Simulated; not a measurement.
Input and command of a calculation (plane waves; scalar-relativistic PAW potentials unless the input names others):

```yaml
crystal:
  lattice:
    - [5.420763907, 0.0, 0.0]
    - [0.0, -5.420763907, 0.0]
    - [0.0, 0.0, -5.420763907]
  atoms:
    - { symbol: Ca, position: [0.0, 0.0, 0.0] }
    - { symbol: Ca, position: [0.5, 0.5, 0.0] }
    - { symbol: Ca, position: [0.5, 0.0, 0.5] }
    - { symbol: Ca, position: [0.0, 0.5, 0.5] }
    - { symbol: F, position: [0.2676099563, 0.2323900437, 0.25] }
    - { symbol: F, position: [0.75, 0.75, 0.25] }
    - { symbol: F, position: [0.75, 0.25, 0.75] }
    - { symbol: F, position: [0.25, 0.75, 0.75] }
    - { symbol: F, position: [0.75, 0.75, 0.75] }
    - { symbol: F, position: [0.25, 0.25, 0.75] }
    - { symbol: F, position: [0.25, 0.75, 0.25] }
    - { symbol: F, position: [0.75, 0.25, 0.25] }
basis:
  ecutwfc: 420
kpoints:
  mp_grid: { grid: [4, 4, 4] }
hamiltonian:
  xc: pbesol
scf:
  occupations: { method: fermi_dirac, width: 0.3 }
  n_extra_bands: 0
  max_iter: 75
output:
  forces: true
  eigenvalues: true
  stress: true
```

```bash
dft run input.yaml --threads 1 --pin off --max-ram 2560MiB --backend cpu --events-out ev --progress --plain --runs-dir out
```

What will the program do with this input?

The program refuses it, because of too few bands (scf.n_extra_bands: not typed → 0). Also changed, but not at fault: scf.occupations: {"method": "gaussian", "width": 0.05} → {"method": "fermi_dirac", "width": 0.3}. With the sound run's settings it is accepted.

Abridged log:
```
Error: inconsistent input (scf.n_extra_bands, scf.occupations.method): n_bands = 48 leaves no empty band above the 48 bands per channel that the deck's 96 electrons occupy, and the occupations search for the Fermi level (a smearing at a finite width, or tetrahedra): a level found among occupied bands alone can fill a metal as an insulator; raise scf.n_extra_bands until at least 49 bands are solved (omitted, it auto-derives to 64) (see scf.n_extra_bands in the input reference)
```